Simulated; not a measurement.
Method: DFT PBE, scalar-relativistic, plane waves, PAW.

Cutoff 420 eV; k points 12×12×12 on the computed 4-atom cell (Γ-centred); Gaussian smearing, width 0.10 eV; no spin polarisation.

```
CELL_PARAMETERS angstrom
3.03610 -0.12338 0.02819
-0.12338 3.03610 -0.02819
0.02819 -0.02819 3.04939
ATOMIC_POSITIONS crystal
Hf 0.01034 0.98966 0.97350
H 0.99848 0.50818 0.51495
H 0.49182 0.00152 0.51495
H 0.49935 0.50065 0.99660
```

Question: Is this geometry at equilibrium? Which atom feels the largest force?

Answer: It isn't. Atom 1 (Hf) feels (-0.30, 0.30, 0.79) eV/Å, 0.890 eV/Å in size.

Question: Give all forces and the stress.

Answer:
```tsv
atom	Fx	Fy	Fz
Hf1	-0.295	0.295	0.786
H2	0.034	-0.236	-0.397
H3	0.236	-0.034	-0.397
H4	0.025	-0.025	0.009
```
Stress (GPa, compression positive):
```
 9.40  5.68 -2.20
 5.68  9.40  2.20
-2.20  2.20  8.75
```

Spin–orbit coupling is left out, which can shift energies with elements as heavy as these.

Cost: the PBE single point behind this (4 atoms in its input) took 14 s of wall time on one thread (processor not recorded). The program was a development build.
